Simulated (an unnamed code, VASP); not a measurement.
# Cross-check of BP (F-43m) between VASP and the unnamed code

Wanted: the spread between two codes on one cell, functional and k mesh. The cell is taken from a series of runs on this material, whose earlier steps may have relaxed, scaled, displaced or heated it; both programs get it as it stands.

Method: plane waves, with VASP 6.6.1 beside it; r2SCAN, in the unnamed code.

**1. Set-up**

The structure is cubic, space group F-43m (No. 216). The conventional cell has a = 4.604 Å, b = 4.604 Å, c = 4.604 Å, α = 90.00°, β = 90.00°, γ = 90.00°. Nearest to B lie 4 P at 1.99 Å. P has 4 B at 1.99 Å nearest. Farther neighbours are not listed.

**2. The unnamed code: single point, r2SCAN, pair 1**

The unnamed code runs on its PAW soft_1 files.

A single point takes one fixed geometry, so differences don't come from the geometry; what else differs is listed under the comparison.

Input file input.yaml:

```yaml
crystal:
  lattice:
    - [0.0, 2.3022081897, 2.3022081897]
    - [2.3022081897, 0.0, 2.3022081897]
    - [2.3022081897, 2.3022081897, 0.0]
  atoms:
    - { symbol: B, position: [0.0, 0.0, 0.0] }
    - { symbol: P, position: [0.75, 0.75, 0.75] }
basis:
  ecutwfc: 500
  xc_grid: 2
hamiltonian:
  xc: r2scan
  pseudopotentials: { kind: paw, paw: { folder: soft_1 } }
kpoints:
  mp_grid: { grid: [10, 10, 10] }
scf:
  occupations: { method: fermi_dirac, width: 0.01 }
  max_iter: 80
```

Run with:

```bash
$ dft run input.yaml --threads 4 --pin off --max-ram 7536MiB --backend cpu --events-out ev --progress --plain --runs-dir out
```

Numbers of over 12 decimals in the logs are rounded to 6 here.

Output:

```text
Engine: dft, aarch64-unknown-linux-gnu
Pseudopotentials: kind: paw
Pseudopotential: B, paw, valence charge 3, recommended cutoff 500 eV (meta_gga), soft_1/B.paw
Pseudopotential: P, paw, valence charge 5, recommended cutoff 500 eV (meta_gga), soft_1/P.paw
Functional definition: r2SCAN
  parameter k0 = 0.174
  parameter k1 = 0.065
  parameter a1 = 4.9479
  exchange = r2scan_x(k0 = k0, k1 = k1, a1 = a1)
  correlation = r2scan_c
Crystal: 2 atoms, lattice volume = 24.404 Å³
Basis set: ecut = 500 eV, 609 PW (Γ), exchange–correlation on 48×48×48 points (8 copies of the dense FFT grid, shifted against one another)
Bands: 8, of which v1, the nominal top of the filled ones, is band 4 counted from 1 (3 counted from 0)
Symmetry: 24 space group operations
Space group: F-43m (ITA 216), of the structure as read, at distance tolerance 2.9e-5 Å
k-points: 47 of 1000 (time reversal used)
Non-local potential: B, projectors of the file, l = 0: 2, l = 1: 2, l = 2: 1
Non-local potential: P, projectors of the file, l = 0: 2, l = 1: 2, l = 2: 1
PAW form: soft (Blöchl's): semilocal exchange-correlation on the pseudo side does not see the compensation charge
PAW frozen core: B, regenerated for the run's functional (the file was generated under x = pbe(κ = 0.804, μ = 0.219515), c = pbe(β = 0.066725))
PAW frozen core: P, regenerated for the run's functional (the file was generated under x = pbe(κ = 0.804, μ = 0.219515), c = pbe(β = 0.066725))
PAW one-centre angular grid: B, 302 points (default); XC on 223 of its mesh's 2233 points in the sphere
PAW one-centre angular grid: P, 302 points (default); XC on 160 Gauss nodes
Initial density: superposition of atomic densities (chi_scale 0.1, normalization cell, long waves kept (reshape's long-wave potential 0.00 eV rms))
Initial wavefunctions: pseudopotential atomic-orbital guess
Functional: x = r2scan, c = r2scan; τ floored in thin density (d = 2e-4 eV/Å³)
SCF iter   1: F=—  HF=-917.006077 eV  |F-HF|=—  |Δ(HF+E_count)|=         —  Δρ=8.02e-2  dr2=1.69e0  dr2_τ=1.88e-1  ethr=3.10e-3  ⟨swp⟩=6.3  Hψ=3572  notcnv=0
preconditioner: auto → none  [insulator: Δε(μ)=1.888 eV  Ē_g=13.379 eV  σ=0.010 eV  W_gap=1.00  n_scr=0 (ndim 8)  ℏωp=21.3 eV  f_vac=0.000  D(μ)=0.00/eV (n_scr^D=0)  ε∞_Penn≈3.5]
SCF iter   2: F=—  HF=-916.657324 eV  |F-HF|=—  |Δ(HF+E_count)|=   3.49e-1  Δρ=2.96e-2  dr2=1.47e-1  dr2_τ=1.22e-2  ethr=3.10e-3  ⟨swp⟩=2.4  Hψ=1098  notcnv=0
SCF iter   3: F=—  HF=-916.662426 eV  |F-HF|=—  |Δ(HF+E_count)|=   5.10e-3  Δρ=1.09e-2  dr2=1.85e-2  dr2_τ=1.01e-3  ethr=1.83e-3  ⟨swp⟩=2.1  Hψ=576  notcnv=0
SCF iter   4: F=—  HF=-916.664164 eV  |F-HF|=—  |Δ(HF+E_count)|=   1.74e-3  Δρ=1.41e-3  dr2=2.78e-4  dr2_τ=1.19e-5  ethr=2.32e-4  ⟨swp⟩=3.2  Hψ=736  notcnv=0
SCF iter   5: F=—  HF=-916.664242 eV  |F-HF|=—  |Δ(HF+E_count)|=   7.81e-5  Δρ=1.09e-4  dr2=2.84e-6  dr2_τ=1.11e-7  ethr=3.48e-6  ⟨swp⟩=2.8  Hψ=750  notcnv=0
SCF iter   6: F=—  HF=-916.664240 eV  |F-HF|=—  |Δ(HF+E_count)|=   1.57e-6  Δρ=1.10e-5  dr2=1.43e-8  dr2_τ=9.34e-10  ethr=1.25e-9  ⟨swp⟩=1.9  Hψ=1258  notcnv=0
SCF iter   7: F=-916.664240 eV  HF=-916.664240 eV  |F-HF|=3.24e-11  |Δ(HF+E_count)|=   1.40e-8  Δρ=8.14e-7  dr2=1.68e-10  dr2_τ=3.28e-12  ethr=1.78e-10  ⟨swp⟩=1.0  Hψ=1128  notcnv=0
SCF 1 converged in 7 iterations: F = -916.664240 eV  dr2 = 1.68e-10
  greatest PAW one-centre occupation: 0.761 electrons in one spin orbital (limit 2), on the P atom at site 1 (counted from 0), in its partial waves of l = 0
SCF converged after 7 iterations
Free energy (F): -916.664240 eV
Harris-Foulkes:  -916.664240 eV  (|F-HF|=3.24e-11)
Internal energy: -916.664240 eV  (E = F + TS)
E sigma→0 (E₀):  -916.664240 eV
Fermi energy:    9.356717 eV
--- Per-component energies (eV) ---
  E_band       = 15.591835
  E_kinetic    = 118.501203
  E_local      = -63.756113  (includes V_loc(G=0)·N_el)
  E_nonlocal   = 38.679355
  E_hartree    = 17.671285
  E_xc         = -100.759993
  E_vxc        = -107.943396  (∫ρ·V_xc dr)
  E_paw        = -645.517245  (= ΣΔE_a)
  E_vpaw       = -10.130062  (= ΣTr[D̂ρ^β])
  E_aug_tail   = 0.000000  (compensation charges beyond the density's cutoff)
  E_vtau       = 4.898243  (kinetic-family band-sum trace: ∫τ·v_τ [+ j·A + Jᵃ·Aᵃ] dr)
  E_ewald      = -281.373447
  E_core_change = -0.109284  (= ΣΔE_core)
  E_smearing   = -0.000000  (= −TS)
  E_closure    = 0.000000  (closes the sum)
  Σ components = -916.664240   (vs F -916.664240, Δ=0.00e0)
```

Wall time 0.69 s (4 threads of Arm Neoverse V1, shared host); peak memory 0.26 GiB.

In the SCF lines HF is the Harris–Foulkes energy and dr2 the Hartree energy of the density residual, in eV; the loop may stop once dr2 is under the threshold and the program's other checks hold. Hψ counts applications of the Hamiltonian.

**3. VASP: single point, r2SCAN, pair 1**

The same cell, functional, mesh and smearing now go to VASP, with its own data sets.

Lines of VASP's logs that name or quote its potential files are left out.

Input file INCAR:

```
SYSTEM = BP
PREC = Accurate
ENCUT = 460
EDIFF = 1E-06
NELM = 120
ISMEAR = -1
SIGMA = 0.01
LREAL = .FALSE.
ALGO = Normal
METAGGA = R2SCAN
LASPH = .TRUE.
NBANDS = 10
LORBIT = 11
LWAVE = .FALSE.
LCHARG = .FALSE.
ISIF = 2
GGA_COMPAT = .FALSE.
EFERMI = MIDGAP
LMIXTAU = .TRUE.
KPAR = 8
```

Input file POSCAR:

```
BP
1.0
    0.0000000000      2.3022081897      2.3022081897
    2.3022081897      0.0000000000      2.3022081897
    2.3022081897      2.3022081897      0.0000000000
B P
1 1
Direct
    0.0000000000      0.0000000000      0.0000000000
    0.7500000000      0.7500000000      0.7500000000
```

Input file KPOINTS:

```
Automatic mesh
0
Gamma
10 10 10
0 0 0
```

PAW data sets: B and P (PBE family, release 64).

Run with:

```bash
$ mpirun -np 8 vasp_std
```

Output:

```text
[banner, memory and clock lines left out]
running    8 mpi-ranks, on    1 nodes
 distrk:  each k-point on    1 cores,    8 groups
 distr:  one band on    1 cores,    1 groups

 POSCAR found type information on POSCAR B P
 POSCAR found :  2 types and       2 ions
|                                                                             |
|           W    W    AA    RRRRR   N    N  II  N    N   GGGG   !!!           |
|           W    W   A  A   R    R  NN   N  II  NN   N  G    G  !!!           |
|           W    W  A    A  R    R  N N  N  II  N N  N  G       !!!           |
|           W WW W  AAAAAA  RRRRR   N  N N  II  N  N N  G  GGG   !            |
|           WW  WW  A    A  R   R   N   NN  II  N   NN  G    G                |
|           W    W  A    A  R    R  N    N  II  N    N   GGGG   !!!           |
|                                                                             |
|     For optimal performance we recommend to set                             |
|       NCORE = 2 up to number-of-cores-per-socket                            |
|     NCORE specifies how many cores store one orbital (NPAR=cpu/NCORE).      |
|     This setting can greatly improve the performance of VASP for DFT.       |
|     The default, NCORE=1 might be grossly inefficient on modern             |
|     multi-core architectures or massively parallel machines. Do your        |
|     Unfortunately you need to use the default for GW and RPA                |
|     calculations (for HF NCORE is supported but not extensively tested      |
|     yet).                                                                   |
|                                                                             |

|                                                                             |
|               ----> ADVICE to this user running VASP <----                  |
|                                                                             |
|     You enforced a specific xc type in the INCAR file but a different       |
|     [... a line on the potential file left out ...]
|     I HOPE YOU KNOW WHAT YOU ARE DOING!                                     |
|                                                                             |

 LDA part: xc-table for (None), standard interpolation
 POSCAR, INCAR and KPOINTS ok, starting setup
 FFT: planning ... GRIDC
 FFT: planning ... GRID_SOFT
 FFT: planning ... GRID
 WAVECAR not read
 entering main loop
       N       E                     dE             d eps       ncg     rms          rms(c)
DAV:   1     0.265352065178E+01    0.26535E+01   -0.38981E+03   948   0.666E+02
DAV:   2    -0.185506611429E+02   -0.21204E+02   -0.19802E+02  1342   0.107E+02
DAV:   3    -0.190858077190E+02   -0.53515E+00   -0.53438E+00  1154   0.156E+01
DAV:   4    -0.190877344840E+02   -0.19268E-02   -0.19265E-02  1186   0.112E+00
DAV:   5    -0.190877434516E+02   -0.89676E-05   -0.89671E-05  1154   0.678E-02    0.745E+00
DAV:   6    -0.172441569756E+02    0.18436E+01   -0.10911E+00  1122   0.600E+00    0.464E+00
DAV:   7    -0.171344532414E+02    0.10970E+00   -0.35829E-01   976   0.364E+00    0.116E+00
DAV:   8    -0.171614861890E+02   -0.27033E-01   -0.20119E-01   958   0.349E+00    0.506E-01
DAV:   9    -0.172453635112E+02   -0.83877E-01   -0.11440E-02  1090   0.855E-01    0.315E-01
DAV:  10    -0.172551405057E+02   -0.97770E-02   -0.12754E-03  1062   0.290E-01    0.267E-01
DAV:  11    -0.172823480082E+02   -0.27208E-01   -0.66268E-03   948   0.790E-01    0.840E-02
DAV:  12    -0.172834209347E+02   -0.10729E-02   -0.24175E-03  1078   0.416E-01    0.471E-02
DAV:  13    -0.172832861320E+02    0.13480E-03   -0.67391E-05  1246   0.710E-02    0.914E-02
DAV:  14    -0.172835396139E+02   -0.25348E-03   -0.14061E-04  1018   0.103E-01    0.126E-02
DAV:  15    -0.172836062022E+02   -0.66588E-04   -0.12311E-05  1066   0.350E-02    0.887E-03
DAV:  16    -0.172836188933E+02   -0.12691E-04   -0.40509E-06   974   0.189E-02    0.321E-03
DAV:  17    -0.172836125122E+02    0.63811E-05   -0.12931E-06   944   0.112E-02    0.135E-03
DAV:  18    -0.172836140929E+02   -0.15807E-05   -0.40423E-07   486   0.546E-03    0.185E-04
DAV:  19    -0.172836138136E+02    0.27929E-06   -0.17277E-08   494   0.114E-03
   1 F= -.17283614E+02 E0= -.17283614E+02  d E =0.000000E+00
```

Hardware: 8 MPI ranks of Intel Xeon Platinum 8259CL at 2.50GHz (Skylake/Cascade Lake), shared host.

From OUTCAR (step 3):

```text
ion  position               nearest neighbor table
   1  0.000  0.000  0.000-   2 1.99   2 1.99   2 1.99   2 1.99
   2  0.750  0.750  0.750-   1 1.99   1 1.99   1 1.99   1 1.99

  LATTYP: Found a face centered cubic cell.
 ALAT       =     4.6044163794

 Subroutine GETGRP returns: Found 24 space group operations
 (whereof 24 operations were pure point group operations)

The static configuration has the point symmetry T_d .

 Found     47 irreducible k-points:

   k-points           NKPTS =     47   k-points in BZ     NKDIM =     47   number of bands    NBANDS=     10

   dimension x,y,z NGX =    24 NGY =   24 NGZ =   24
   dimension x,y,z NGXF=    48 NGYF=   48 NGZF=   48

   ENCUT  =  460.0 eV  33.81 Ry    5.81 a.u.   5.69  5.69  5.69*2*pi/ulx,y,z

   NELECT =       8.0000    total number of electrons

 k-points in reciprocal lattice and weights: Automatic mesh
   0.00000000  0.00000000  0.00000000       0.001
   0.10000000  0.00000000  0.00000000       0.008
   0.20000000  0.00000000  0.00000000       0.008
   0.30000000  0.00000000  0.00000000       0.008
   0.40000000  0.00000000  0.00000000       0.008
   0.50000000  0.00000000  0.00000000       0.004
   0.10000000  0.10000000  0.00000000       0.006
   0.20000000  0.10000000  0.00000000       0.024
   0.30000000  0.10000000  0.00000000       0.024
[...]
-0.30000000  0.40000000  0.20000000       0.024
  -0.30000000  0.50000000  0.20000000       0.012

 average (electrostatic) potential at core
       1 -26.6888       2 -84.7996

 E-fermi :   7.6288

 k-point     1 :       0.0000    0.0000    0.0000
  band No.  band energies     occupation
      1      -8.9847      2.00000
      2       6.8772      2.00000
      3       6.8772      2.00000
      4       6.8772      2.00000
      5      10.4553      0.00000
      6      10.4553      0.00000
      7      10.4553      0.00000
      8      14.1969      0.00000
      9      18.9602      0.00000
    ...

 k-point     2 :       0.1000    0.0000    0.0000
  band No.  band energies     occupation
      1      -8.8020      2.00000
      2       5.5385      2.00000
      3       6.5776      2.00000
      4       6.5776      2.00000
      5      10.8726      0.00000
      6      10.8726      0.00000
      7      10.8982      0.00000
      8      14.7835      0.00000
      9      18.7563      0.00000
    ...

 k-point     3 :       0.2000    0.0000    0.0000
  band No.  band energies     occupation
      1      -8.2617      2.00000
      2       3.1409      2.00000
      3       6.0046      2.00000
      4       6.0046      2.00000
      5      11.0632      0.00000
      6      11.6211      0.00000
      7      11.6211      0.00000
      8      16.1563      0.00000
      9      18.1734      0.00000
    ...

  Total       -1.1212492     -1.1212492     -1.1212492     -0.0000000     -0.0000000     -0.0000000
  in kB      -73.6120544    -73.6120544    -73.6120544     -0.0000000     -0.0000000     -0.0000000
  external PRESSURE =     -73.6120544 kB  Pullay stress =       0.0000000 kB

  energy-cutoff  :      460.00
  volume of cell :       24.40
      direct lattice vectors                 reciprocal lattice vectors
     0.000000000  2.302208190  2.302208190    -0.217182791  0.217182791  0.217182791
     2.302208190  0.000000000  2.302208190     0.217182791 -0.217182791  0.217182791
     2.302208190  2.302208190  0.000000000     0.217182791  0.217182791 -0.217182791

 POSITION                                       TOTAL-FORCE (eV/Angst)
 -----------------------------------------------------------------------------------
      0.00000      0.00000      0.00000        -0.000000     -0.000000     -0.000000
      3.45331      3.45331      3.45331         0.000000      0.000000      0.000000
 -----------------------------------------------------------------------------------
    total drift:                               -0.000000     -0.000000     -0.000000

  FREE ENERGIE OF THE ION-ELECTRON SYSTEM (eV)
  ---------------------------------------------------
  free  energy   TOTEN  =       -17.2836138136 eV

  energy  without entropy=      -17.2836138136  energy(sigma->0) =      -17.28361381

 total charge
# of ion       s       p       d       tot
------------------------------------------
    1        0.669   1.215   0.000   1.884
    2        0.985   1.560   0.000   2.545
--------------------------------------------------
tot          1.654   2.775   0.000   4.430

[... 3 further parts left out ...]
```

The run ends at a pressure of -7.36 GPa.

**4. Differences**

Known differences besides the potentials themselves: VASP keeps PBE cores, the unnamed code makes them for the functional; the cutoff is 500 eV in the unnamed code and 460 eV in VASP. Total energies have different zeros and are not compared.

The two programs side by side:

```
              quantity  unnamed  VASP  difference
gap on the k mesh (eV)   1.472  1.503      -0.031
```

A gap on the mesh is an upper bound, since the band edges may lie between its points.

**5. The unnamed code: single point, r2SCAN, pair 2**

With cell and atoms fixed, the geometry can't cause a difference; cores, projectors, grids and the points listed under the comparison can. This pair takes another cell of the material, with 54 atoms against 2 for the pair before.

The cell is taken from a series of runs on this material, whose earlier steps may have relaxed, scaled, displaced or heated it; both programs get it as it stands.

Input file input.yaml:

```yaml
crystal:
  lattice:
    - [0.0, 6.9066245691, 6.9066245691]
    - [6.9066245691, 0.0, 6.9066245691]
    - [6.9066245691, 6.9066245691, 0.0]
  atoms:
    - { symbol: B, position: [0.0, 0.0, 0.0] }
    - { symbol: P, position: [0.25, 0.25, 0.25] }
    - { symbol: B, position: [0.0, 0.0, 0.3333333333] }
    - { symbol: P, position: [0.25, 0.25, 0.5833333333] }
    - { symbol: B, position: [0.0, 0.0, 0.6666666667] }
    - { symbol: P, position: [0.25, 0.25, 0.9166666667] }
    - { symbol: B, position: [0.0, 0.3333333333, 0.0] }
    - { symbol: P, position: [0.25, 0.5833333333, 0.25] }
    - { symbol: B, position: [0.0, 0.3333333333, 0.3333333333] }
    - { symbol: P, position: [0.25, 0.5833333333, 0.5833333333] }
    - { symbol: B, position: [0.0, 0.3333333333, 0.6666666667] }
    - { symbol: P, position: [0.25, 0.5833333333, 0.9166666667] }
    - { symbol: B, position: [0.0, 0.6666666667, 0.0] }
    - { symbol: P, position: [0.25, 0.9166666667, 0.25] }
    - { symbol: B, position: [0.0, 0.6666666667, 0.3333333333] }
    - { symbol: P, position: [0.25, 0.9166666667, 0.5833333333] }
    - { symbol: B, position: [0.0, 0.6666666667, 0.6666666667] }
    - { symbol: P, position: [0.25, 0.9166666667, 0.9166666667] }
    - { symbol: B, position: [0.3333333333, 0.0, 0.0] }
    - { symbol: P, position: [0.5833333333, 0.25, 0.25] }
    - { symbol: B, position: [0.3333333333, 0.0, 0.3333333333] }
    - { symbol: P, position: [0.5833333333, 0.25, 0.5833333333] }
    - { symbol: B, position: [0.3333333333, 0.0, 0.6666666667] }
    - { symbol: P, position: [0.5833333333, 0.25, 0.9166666667] }
    - { symbol: B, position: [0.3333333333, 0.3333333333, 0.0] }
    - { symbol: P, position: [0.5833333333, 0.5833333333, 0.25] }
    - { symbol: B, position: [0.3333333333, 0.3333333333, 0.3333333333] }
    - { symbol: P, position: [0.5833333333, 0.5833333333, 0.5833333333] }
    - { symbol: B, position: [0.3333333333, 0.3333333333, 0.6666666667] }
    - { symbol: P, position: [0.5833333333, 0.5833333333, 0.9166666667] }
    - { symbol: B, position: [0.3333333333, 0.6666666667, 0.0] }
    - { symbol: P, position: [0.5833333333, 0.9166666667, 0.25] }
    - { symbol: B, position: [0.3333333333, 0.6666666667, 0.3333333333] }
    - { symbol: P, position: [0.5833333333, 0.9166666667, 0.5833333333] }
    - { symbol: B, position: [0.3333333333, 0.6666666667, 0.6666666667] }
    - { symbol: P, position: [0.5833333333, 0.9166666667, 0.9166666667] }
    - { symbol: B, position: [0.6666666667, 0.0, 0.0] }
    - { symbol: P, position: [0.9166666667, 0.25, 0.25] }
    - { symbol: B, position: [0.6666666667, 0.0, 0.3333333333] }
    - { symbol: P, position: [0.9166666667, 0.25, 0.5833333333] }
    - { symbol: B, position: [0.6666666667, 0.0, 0.6666666667] }
    - { symbol: P, position: [0.9166666667, 0.25, 0.9166666667] }
    - { symbol: B, position: [0.6666666667, 0.3333333333, 0.0] }
    - { symbol: P, position: [0.9166666667, 0.5833333333, 0.25] }
    - { symbol: B, position: [0.6666666667, 0.3333333333, 0.3333333333] }
    - { symbol: P, position: [0.9166666667, 0.5833333333, 0.5833333333] }
    - { symbol: B, position: [0.6666666667, 0.3333333333, 0.6666666667] }
    - { symbol: P, position: [0.9166666667, 0.5833333333, 0.9166666667] }
    - { symbol: B, position: [0.6666666667, 0.6666666667, 0.0] }
    - { symbol: P, position: [0.9166666667, 0.9166666667, 0.25] }
    - { symbol: B, position: [0.6666666667, 0.6666666667, 0.3333333333] }
    - { symbol: P, position: [0.9166666667, 0.9166666667, 0.5833333333] }
    - { symbol: B, position: [0.6666666667, 0.6666666667, 0.6666666667] }
    - { symbol: P, position: [0.9166666667, 0.9166666667, 0.9166666667] }
basis:
  ecutwfc: 500
  xc_grid: 2
hamiltonian:
  xc: r2scan
  pseudopotentials: { kind: paw, paw: { folder: soft_1 } }
kpoints:
  mp_grid: { grid: [1, 1, 1], shift: [0.25, 0.25, 0.25] }
scf:
  occupations: { method: fermi_dirac, width: 0.01 }
  max_iter: 80
```

Run with:

```bash
$ dft run input.yaml --threads 4 --pin off --max-ram 7536MiB --backend cpu --events-out ev --progress --plain --runs-dir out
```

Output:

```text
[...]
Crystal: 54 atoms, lattice volume = 658.912 Å³
Basis set: ecut = 500 eV, 16625 PW (Γ), exchange–correlation on 144×144×144 points (8 copies of the dense FFT grid, shifted against one another)
Bands: 162, of which v1, the nominal top of the filled ones, is band 108 counted from 1 (107 counted from 0)
Symmetry: 162 space group operations
k-points: 1
[...]
SCF iter   7: F=-24742.029547 eV  HF=-24742.029547 eV  |F-HF|=4.29e-9  |Δ(HF+E_count)|=   1.75e-7  Δρ=1.79e-6  dr2=2.34e-8  dr2_τ=1.17e-9  ethr=3.05e-10  ⟨swp⟩=3.0  Hψ=306  notcnv=0
SCF 1 converged in 7 iterations: F = -24742.029547 eV  dr2 = 2.34e-8
[...]
SCF converged after 7 iterations
Free energy (F): -24742.029547 eV
[...]
Internal energy: -24742.029547 eV  (E = F + TS)
E sigma→0 (E₀):  -24742.029547 eV
Fermi energy:    9.467373 eV
[...]
```

Elapsed: 5.3 s, on 4 threads of Arm Neoverse V1, shared host; peak memory 1.2 GiB.

(Part 1 of 2 ends here.)

[Lines on the potential files, build, host, timing and source positions are cut from VASP's logs without a mark.]

[Logs are printed without paths, hosts, clocks, repeated set-up lines and the standing remarks that a program may print on its own settings, such as how far it seeks lower states.]

[Hosts, paths, dates, database ids (printed as entryN), source tags and the programs' standing remarks are cut or masked in the printed files.]

[VASP runs that did not converge can be left out without a line of their own.]
